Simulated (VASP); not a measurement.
Crystal: Mg3Sb2.

```
Sb Mg
1.0
     4.58200    0.00000    0.00000
    -2.29100    3.96813    0.00000
     0.00000    0.00000    7.24400
Sb Mg
2 3
Cartesian
  2.2910 1.3227 5.5417
  0.0000 2.6454 1.7023
  0.0000 0.0000 0.0000
  2.2910 1.3227 2.6803
  0.0000 2.6454 4.5637
```

```yaml
Program: VASP 6.6.1
Task: relaxation of cell and atoms
Functional: revPBE
Dispersion: D3(BJ)
Potentials_or_basis: VASP PAW PBE potentials, release 64 (Sb, Mg)
Cutoff: 600 eV
k_mesh: 7 × 7 × 4
Occupations: fermi-dirac, width 0.05 eV
Spin: no spin polarisation
```

At the start: pressure -2.3 GPa; volume 26.34 Å³/atom.

Q: How do energy, volume and symmetry change on relaxing?

A: Over 10 steps the energy falls by 23.7 meV/atom and the volume is 24.68 Å³/atom (-6.3 %); space group P-3m1 (No. 164, to 0.05 Å).

Step by step:
```tsv
step	energy change (eV)	largest force (eV/Å)	pressure (GPa)	volume (Å³)
1	0.0000	0.5216	-2.34	131.71
2	-0.0826	0.4983	0.07	124.51
3	-0.0846	0.4924	0.56	123.28
4	-0.1076	0.2563	0.28	123.38
5	-0.1164	0.0722	0.01	123.49
6	-0.1182	0.0272	-0.04	123.55
7	-0.1183	0.0160	-0.05	123.57
8	-0.1183	0.0115	0.03	123.37
9	-0.1183	0.0117	0.02	123.38
10	-0.1184	0.0075	0.02	123.40
```

Final structure:
```
Sb Mg
1.0
     4.48736    0.00000    0.00000
    -2.24368    3.88617    0.00000
     0.00000    0.00000    7.07603
Sb Mg
2 3
Direct
  0.66667 0.33333 0.77849
  0.33333 0.66667 0.22151
  0.00000 0.00000 0.00000
  0.66667 0.33333 0.36871
  0.33333 0.66667 0.63129
```

Caveat: the PAW data sets were made with another functional, which shifts forces and pressure a little.

The revPBE+D3(BJ) cell relaxation behind this (5 atoms in its input) took 4.2 min of wall time on one MPI rank of Intel Xeon Platinum 8559C (Emerald Rapids). The command was `mpirun -np 1 vasp_std > vasp.out`. The host was shared with other jobs, which can slow a run.
